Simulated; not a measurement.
Write the native input for the program that does the following.

```
Task                : single point
Functional          : PBEsol
Potentials or basis : built-in PAW
Cutoff              : 420 eV (not typed: the program's choice for these potentials)
k mesh              : 11 × 11 × 11
Occupations         : gaussian, width 0.02 eV
Spin                : no spin polarisation
```

Crystal: Mo2N.

```xyz
3
Lattice="1.4408 0.8318 5.0021 -1.4408 0.8318 5.0021 0.0000 -1.6637 5.0021" Properties=species:S:1:pos:R:3 pbc="T T T"
Mo    0.0000    0.0000   11.3614
Mo    0.0000    0.0000    3.6449
N     0.0000    0.0000    0.0000
```

The cell comes from a database or a generator and needn't be the stable form of this composition.

These files were run (other wordings do the same):

input.yaml

```yaml
crystal:
  lattice:
    - [1.4407811828, 0.8318354037, 5.0020960731]
    - [-1.4407811828, 0.8318354037, 5.0020960731]
    - [0.0, -1.6636708075, 5.0020960731]
  atoms:
    - { symbol: Mo, position: [0.75710852, 0.75710852, 0.75710852] }
    - { symbol: Mo, position: [0.24289148, 0.24289148, 0.24289148] }
    - { symbol: "N", position: [0.0, 0.0, 0.0] }
hamiltonian:
  xc: pbesol
  pseudopotentials: { kind: paw }
kpoints:
  mp_grid: { grid: [11, 11, 11] }
scf:
  occupations: { method: gaussian, width: 0.02 }
output:
  forces: true
  stress: true
  eigenvalues: true
```

Potentials or basis: built-in PAW.

The run is started by

```console
$ dft run input.yaml --threads 2 --pin off --max-ram 5632MiB --backend cpu --events-out ev --progress --plain --runs-dir out
```

It gave:

| Property | Result |
| --- | --- |
| Pressure | -7.0 GPa |
| Largest force | 0.259 eV/Å |
| Band gap on the k mesh | none (metal or under the smearing width) |

Caveat: the PAW data sets come from PBE, with cores solved anew for the run's functional, which leaves a small shift of forces and pressure.

It took 6.1 s on 2 threads of Arm Neoverse N1, with other jobs on the host, peak memory 0.36 GiB.
